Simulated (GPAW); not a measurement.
Runs of GPAW 26.7.0 on Fe. Symmetry: Im-3m, No. 229, cubic system. The conventional cell has a = 2.886 Å, b = 2.886 Å, c = 2.886 Å, α = 90.00°, β = 90.00°, γ = 90.00°. Fe (site symmetry m-3m) has 8 Fe at 2.50 Å as nearest neighbours. 

```tsv
task	level	potentials or basis	cell	smearing	band path	band points	optimizer	fmax	max steps	gap on the mesh (eV)	pressure (GPa)	moment (μB)	relaxed volume (Å³/atom)
single point	PBE	GPAW PAW data sets (gpaw-data 1.2.1), pw	as given	gaussian 0.026 eV	-	-	-	-	-	none	-7.9	2.25	-
band structure	PBEsol	PAW data sets generated in the run's folder for this functional, pw	as given	fermi-dirac 0.05 eV	GHNGPH,PN	60	-	-	-	-	-16.0	2.26	-
relaxation of cell and atoms	revPBE	the program's PAW data sets (release 1.2.1) made for this functional, pw	relaxed	fermi-dirac 0.05 eV	-	-	BFGS	0.01 eV/Å	60	none	0.0	2.20	11.73
single point	PBE	GPAW PAW data sets (gpaw-data 1.2.1), pw	as given	gaussian 0.024 eV	-	-	-	-	-	none	-7.9	2.25	-
band structure	BLYP	PAW data sets generated in the run's folder for this functional, pw	as given	fermi-dirac 0.05 eV	GHNGPH,PN	60	-	-	-	-	-3.1	(c)	-
single point	PBE	GPAW PAW data sets (gpaw-data 1.2.1), pw	as given	gaussian 0.019 eV	-	-	-	-	-	none	(b)	2.25	-
relaxation of cell and atoms	revPBE+D3(BJ)	the program's PAW data sets (release 1.2.1) made for this functional, pw	relaxed	fermi-dirac 0.05 eV	-	-	BFGS	0.05 eV/Å	40	none	-0.2	2.11	11.13
relaxation of cell and atoms	PBEsol	PAW data sets generated in the run's folder for this functional, pw	relaxed	fermi-dirac 0.05 eV	-	-	BFGS	0.01 eV/Å	40	none	0.0	2.07	(a)
```

Alike in all rows: spin collinear, ferromagnetic start; k mesh 13 × 13 × 13; cutoff (eV) 600.

Q: Estimate the missing entries.

A: (a) 10.94; (b) -8.0; (c) 2.18.

Caveats: each step starts from the last one's moments, so a moment once lost doesn't come back (some runs); the real-space grid changes only in steps as the cell moves (some runs); so large a pressure means that the cell lies far from this level's equilibrium, or that cutoff or potentials fall short (some runs); pairwise dispersion overbinds metals, which lowers pressure and volume (some runs).

A k mesh can miss the band edges.

A gap of «none» marks a metal or a gap under the smearing width.

Not every run made on this cell is shown here.

Wall time of the runs: BLYP band structure, 22 s; PBE single point (3 runs), 23 s each; PBEsol band structure, 24 s; revPBE cell relaxation, 55 s; PBEsol cell relaxation, 64 s; revPBE+D3(BJ) cell relaxation, 76 s. They ran on one thread of Arm Neoverse V1 or Intel Xeon Platinum 8488C (Sapphire Rapids). This isn't a like-for-like benchmark. The hosts were shared with other jobs.
